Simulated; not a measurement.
# MoSe2: one input, then a changed one

The cell comes from COD entry 1528933, which wasn't checked; take it as a given geometry.

First run: DFT, PBE, all-electron PAW with datasets made for the crystal, scalar-relativistic.

Command: `dft run input.yaml --threads 1 --pin off --max-ram 4096MiB --backend cpu --events-out ev --progress --plain --runs-dir out` The run took 54 s on 1 thread of Intel(R) Xeon(R) 6975P-C (Granite Rapids), on a shared host, peak memory 1.3 GiB.

```yaml
crystal:
  lattice:
    - [1.6460009463, 0.9503190894, 6.464]
    - [-1.6460009463, 0.9503190894, 6.464]
    - [0.0, -1.9006381789, 6.464]
  atoms:
    - { symbol: Mo, position: [0.6667, 0.6667, 0.6667] }
    - { symbol: Se, position: [0.2503666667, 0.2503666667, 0.2503666667] }
    - { symbol: Se, position: [0.4167, 0.4167, 0.4167] }
kpoints:
  mp_grid: { grid: [13, 13, 13] }
  band_path:
    path:
      - [0.0, 0.0, 0.0]
      - [-0.5, -0.5, -0.5]
      - [-0.5, -0.1810760353, -0.8189239647]
      - [-0.1810760353, 0.1810760353, -0.5]
      - [0.0, 0.0, -0.5]
      - [0.0, 0.0, 0.0]
      - [0.0, 0.3405380176, -0.3405380177]
      - [-0.3405380177, 0.0, -0.6594619824]
      - [-0.5, 0.0, -0.5]
    npoints: 8
scf:
  occupations: { method: fermi_dirac, width: 0.08 }
hamiltonian:
  xc: pbe
  pseudopotentials: { kind: all_electron, datasets: crystal }
output:
  forces: true
  stress: true
  eigenvalues: true
  efg: { contact_densities: true }
```

Result: converged; pressure 7.69 GPa; largest force 1.123 eV/Å; gap on the k mesh 0.93 eV (the mesh can miss the band edges); 11 SCF iterations.

The input is then changed:

```diff
@@ -9,5 +9,5 @@
     - { symbol: Se, position: [0.4167, 0.4167, 0.4167] }
 kpoints:
-  mp_grid: { grid: [13, 13, 13] }
+  mp_grid: { grid: [10, 10, 10] }
   band_path:
     path:
@@ -24,4 +24,6 @@
 scf:
   occupations: { method: fermi_dirac, width: 0.08 }
+  n_extra_bands: 8
+  algorithm: density_mixing
 hamiltonian:
   xc: pbe
```

Q: Predict the outcome of the changed run.

A: It converged; energy at zero smearing 0.0 meV/atom from the first run; pressure 7.69 GPa; largest force 1.122 eV/Å; gap on the k mesh 0.91 eV; 12 SCF iterations.

The results part of its log:

```
SCF 1 converged in 12 iterations: F = -242431.116433 eV  dr2 = 9.23e-9
  Residual-converged pass: the last iteration was solved by the pass's rule, and is the pass (adopted: true)  max |occ|·‖R‖ = 6.4e-6 eV (tolerance 6.5e-6 eV)  dr2=9.23e-9  dr2_onsite=3.45e-9
  greatest PAW one-centre occupation: 0.693 electrons in one spin orbital (limit 2), on the Se atom at site 2 (counted from 0), in its partial waves of l = 0
NSCF: frozen V_eff on 65 k-points
SCF converged after 12 iterations
Free energy (F): -242431.116433 eV
Harris-Foulkes:  -242431.116433 eV  (|F-HF|=7.19e-9)
Internal energy: -242431.116319 eV  (E = F + TS)
E sigma→0 (E₀):  -242431.116376 eV
Entropy (-TS):   -0.000114 eV (-0.038 meV/atom)
Past the cutoff: the bands carry plane waves up to 1.75 times it, of which those up to 1.5 times it add -0.000086 eV an atom, each by itself; the spheres take 0.000052 eV an atom off the energy for waves past 1.75 times it
By the cutoff:   a pressure is off by up to 0.005 GPa (1.2 times the spheres' own share and the shells' term, over an atom's volume, and 0.004 GPa: a bound that held against runs at twice the plane waves)
Past the cutoffs: a stress includes 0.0036 GPa for waves and charges beyond them, in addition to the slope of what the spheres take
In the spheres:  the bands' charges fall short by 4.9e-7 e at most (sound up to 1e-3), those of shells solved beside the bands by 4.9e-7 e (sound up to 5e-4)
Fermi energy:    13.954244 eV
--- Per-component energies (eV) ---
  The terms above E_closure are by the made datasets' own strengths, without shells solved beside the bands.
--- Forces (eV/Å), atoms counted from 1 ---
  atom   1  Mo     0.00000000    -0.00000000     0.11058597
  atom   2  Se     0.00000000     0.00000000    -1.12249829
  atom   3  Se    -0.00000000    -0.00000000     1.01194562
  max |Σ_I F_I| component: 3.33e-5 eV/Å
--- Stress (GPa, compression-positive) ---
        5.978195       0.000000      -0.000000
        0.000000       5.978195      -0.000000
        0.000000      -0.000000      11.106988
  P = ⅓ Tr σ = 7.6878 GPa (76.878 kbar)
  It holds what live shells' own plane waves past their cutoff add
--- PAW observables at the nuclei: V_zz in 10²¹ V/m², potentials from the cell's mean, atoms counted from 1 ---
  atom   1  Mo V_zz =    -8.134552   η = 0.0000   by run symmetry: allowed
            electrostatic potential = -6352.838655 V   contact ρ = 595304.674688 e/Å³
  atom   2  Se V_zz =   -11.472268   η = 0.0000   by run symmetry: allowed
            electrostatic potential = -4714.078435 V   contact ρ = 262957.517890 e/Å³
  atom   3  Se V_zz =   -11.620059   η = 0.0000   by run symmetry: allowed
            electrostatic potential = -4714.078242 V   contact ρ = 262957.592037 e/Å³
--- Band table (eV; the first three rows and the last of 116) ---
  k-point 0: bands = ["-1.4765", "-0.0081", "6.9509", "10.6703", "10.6703", "11.7236", "11.7236", "12.5074", "12.6930", "15.9550", "15.9550", "16.4276", "16.4276", "18.7420", "21.4659"]
  k-point 1: bands = ["-1.3341", "0.0514", "7.1246", "10.3336", "10.8146", "11.1962", "11.4965", "12.4872", "12.9038", "15.7246", "15.7828", "16.1504", "16.2376", "19.5015", "21.7551"]
  k-point 2: bands = ["-0.9355", "0.2173", "7.5585", "9.5782", "10.2892", "10.9992", "11.2116", "12.3541", "12.5865", "14.9532", "15.7570", "15.9226", "16.5965", "20.4606", "22.0710"]
  k-point 115: bands = ["-1.2502", "-0.3699", "7.9449", "10.3013", "10.6554", "10.6554", "11.7494", "11.7494", "13.5952", "16.0598", "16.0598", "16.2907", "16.2907", "19.1304", "21.8627"]
```
